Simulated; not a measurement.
SiO2:

```xyz
6
Lattice="4.2332 0.0000 0.0000 0.0000 4.2332 0.0000 0.0000 0.0000 2.6935" Properties=species:S:1:pos:R:3 pbc="T T T"
Si    0.0000    0.0000    0.0000
Si    2.1166    2.1166    1.3467
O     3.4155    0.8177    1.3467
O     1.2989    1.2989    0.0000
O     0.8177    3.4155    1.3467
O     2.9343    2.9343    0.0000
```

The cell comes from a database or a generator and needn't be the stable form of this composition.

Base run:

- Program: an electronic-structure code
- Functional: r2SCAN
- Potentials or basis: built-in PAW
- Cutoff: 500 eV (not typed: the program's choice for these potentials)
- k mesh: 6 × 6 × 10
- Occupations: fermi-dirac, width 0.05 eV
- Spin: no spin polarisation

Its results: band gap on the k mesh 5.97 eV, direct; pressure -9.6 GPa; largest force 0.099 eV/Å.

Q: The run is repeated on the same cell with these changes: functional from r2SCAN to LDA; cutoff from 500 eV (not typed: the program's choice for these potentials) to 420 eV (not typed: the program's choice for these potentials). What comes out?

A: Band gap on the k mesh 5.01 eV, direct; pressure -14.1 GPa; largest force 0.139 eV/Å.

r2SCAN gives the wider gap, since meta-GGAs in the generalised Kohn-Sham scheme recover part of the derivative discontinuity.

Caveats: the PAW data sets come from PBE, with cores solved anew for the run's functional, which leaves a small shift of forces and pressure.

Wall-clock times with 6 atoms in the input: LDA band structure, 8.8 s on one thread of Intel Xeon at 2.3 GHz; r2SCAN band structure, 11 s on 2 threads of Arm Neoverse V1. Launch command of the longer: `dft run input.yaml --threads 2 --pin off --max-ram 5632MiB --backend cpu --events-out ev --progress --plain --runs-dir out`. Each time covers all that its run computed. The hosts were shared, so the times are rough. The program was a development build.
